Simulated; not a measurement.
A 6-atom cell of RbAlF4 started from a crystallographic database, relaxed with r2SCAN. Space group P4/mmm (No. 123), tetragonal; a = 3.658 Å, c = 6.265 Å in the conventional setting, 13.97 Å³ an atom. Around Rb lie 8 F at 2.93 Å; around Al lie 6 F at 1.76–1.83 Å; around F lie 2 Al at 1.83 Å; around F lie 1 Al at 1.76 Å and 4 Rb at 2.93 Å.

```
CELL_PARAMETERS angstrom
3.65809 0.00000 0.00000
0.00000 3.65809 0.00000
0.00000 0.00000 6.26453
ATOMIC_POSITIONS crystal
Rb 0.50000 0.50000 0.50000
Al 0.00000 0.00000 0.00000
F 0.50000 0.00000 0.00000
F 0.00000 0.50000 0.00000
F 0.00000 0.00000 0.28140
F 0.00000 0.00000 0.71860
```

3 runs of the program on this cell differ in the functional (and in the settings that go with it). Levels are in eV from each run's valence top; v1 is the last filled band, c1 the first empty one.

Run A, mean stress 0.0 GPa (compression positive):
```
point     v2     v1     c1     c2
    Γ  -0.43  -0.43   8.06   9.81
    X  -0.61   0.00  10.60  10.94
    M  -0.11  -0.11  11.65  11.78
    Z  -0.46  -0.46   9.63   9.70
    R  -0.41  -0.23  10.60  10.62
    A  -0.01  -0.01  11.38  11.56
```

Run B, mean stress +4.1 GPa (compression positive):
```
point     v2     v1     c1     c2
    Γ  -0.43  -0.43   7.20   9.08
    X  -0.62   0.00   9.76  10.23
    M  -0.11  -0.11  10.69  11.04
    Z  -0.47  -0.47   8.72   8.80
    R  -0.42  -0.23   9.75   9.79
    A  -0.01  -0.01  10.59  10.65
```

Run C, mean stress -3.4 GPa (compression positive):
```
point     v2     v1     c1     c2
    Γ  -0.45  -0.45   6.83   8.83
    X  -0.64   0.00   9.46   9.93
    M  -0.12  -0.12  10.49  10.72
    Z  -0.49  -0.49   8.33   8.50
    R  -0.44  -0.24   9.49   9.50
    A  -0.01  -0.01  10.30  10.38
```

Task: Match the runs to LDA, PBE, r2SCAN.

Result: A is r2SCAN, B is PBE, C is LDA. In order of the gap: LDA 6.83, PBE 7.20, r2SCAN 8.06 eV. The stress vanishes for r2SCAN, which relaxed the cell.

(Simulation; spin polarisation is off.)

Wall times with 6 atoms in the input: LDA single point, 2.3 s; PBE band structure, 3.4 s; r2SCAN single point, 5.1 s; PBE relaxation, 9.8 s; r2SCAN relaxation, 16 s. They ran on 2 threads of AMD EPYC 7R13 (Zen 3). Launch command: `dft run input.yaml --threads 2 --pin off --max-ram 18432MiB --backend cpu --events-out ev --progress --plain --runs-dir out`. Each time covers all that its run computed. The hosts were shared, and the program was a development build.
